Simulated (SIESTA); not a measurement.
GaAs:

```
CELL_PARAMETERS angstrom
3.99359 0.00000 0.00000
-1.99680 3.45855 0.00000
0.00000 0.00000 6.58611
ATOMIC_POSITIONS crystal
As 0.66667 0.33333 0.87402
As 0.33333 0.66667 0.37402
Ga 0.66667 0.33333 0.49998
Ga 0.33333 0.66667 0.99998
```

Measurements of this composition are mostly on another form, of space group No. 216.

Base run:

```yaml
Program: SIESTA 5.4.2
Functional: PBE
Potentials_or_basis: PseudoDojo 0.4 standard (PBE files)
Basis: DZP (energy shift 0.01 Ry)
Grid_cutoff: 800 Ry
Energy_shift: 0.01 Ry
k_mesh: 8 × 8 × 4
Occupations: fermi-dirac, width 0.05 eV
Spin: no spin polarisation
```

Its results: band gap on the k mesh 0.59 eV, direct; pressure 2.7 GPa; largest force 0.047 eV/Å.

After a change of settings the same cell gave: band gap on the k mesh 0.72 eV, direct; pressure -1.1 GPa; largest force 0.038 eV/Å. Which change was it?
A. basis from DZP (energy shift 0.01 Ry) to DZ (energy shift 0.02 Ry); energy shift from 0.01 Ry to 0.02 Ry
B. basis from DZP (energy shift 0.01 Ry) to SZ (energy shift 0.002 Ry; radii capped at 9.5 bohr); energy shift from 0.01 Ry to 0.002 Ry
C. basis from DZP (energy shift 0.01 Ry) to TZTP (energy shift 0.005 Ry); energy shift from 0.01 Ry to 0.005 Ry

A.

Caveats: semicore shells carry a single zeta, which can move pressures by several GPa and volumes by a few percent; the basis of atomic orbitals isn't converged, which shifts pressures, moduli and gaps; the basis has no polarisation orbitals (some runs).

Cost: 4 timed runs behind this (PBE band structure; inputs of 4 atoms) needed 15 s to 6 min of wall time each, on one thread of Arm Neoverse V1 or Arm Neoverse V2. Launch command of the longest: `siesta < GaAs.fdf > GaAs.out 2>&1`. The hosts were shared, so the times are rough.
